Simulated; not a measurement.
## What is wrong with this input? (Al₃Cu)

Intended: Al₃Cu, PBE, plane waves and PAW. The input:

```yaml
crystal:
  lattice:
    - [2.7784054294, 0.0, 0.0]
    - [0.0, 2.7784054294, 0.0]
    - [0.0, 0.0, 7.51340341]
  atoms:
    - { symbol: Al, position: [0.0, 0.0, 0.5] }
    - { symbol: Al, position: [0.5, 0.5, 0.22611551] }
    - { symbol: Al, position: [0.5, 0.5, 0.77388449] }
    - { symbol: Cu, position: [0.0, 0.0, 0.0] }
basis:
  ecutwfc: 420
kpoints:
  mp_grid: { grid: [16, 16, 6] }
hamiltonian:
  xc: pbe
scf:
  occupations: { method: gaussian, width: 0.1 }
  n_extra_bands: 0
output:
  forces: true
  stress: true
  eigenvalues: true
```

Command:

```bash
dft run input.yaml --threads 1 --pin off --max-ram 2560MiB --backend cpu --events-out ev --progress --plain --runs-dir out
```

From the log:

```text
Error: inconsistent input (scf.n_extra_bands, scf.occupations.method): n_bands = 14 leaves no empty band above the 14 bands per channel that the deck's 28 electrons occupy, and the occupations search for the Fermi level (a smearing at a finite width, or tetrahedra): a level found among occupied bands alone can fill a metal as an insulator …
```

Question: Name the fault and the cure.

Answer: The fault is no empty bands beside a smearing. A smearing spreads electrons over states above the Fermi level, and these must be among the bands solved. The cure is more bands.

The change to the input:

```diff
 scf:
-  n_extra_bands: 0
```

The mended run converges, with a pressure of 3.84 GPa, a largest force of 0.079 eV/Å, no gap.

Time of the mended run: 25 s on 1 thread of Intel(R) Xeon(R) Processor @ 2.50GHz (Skylake/Cascade Lake) (shared host), peak memory 0.46 GiB.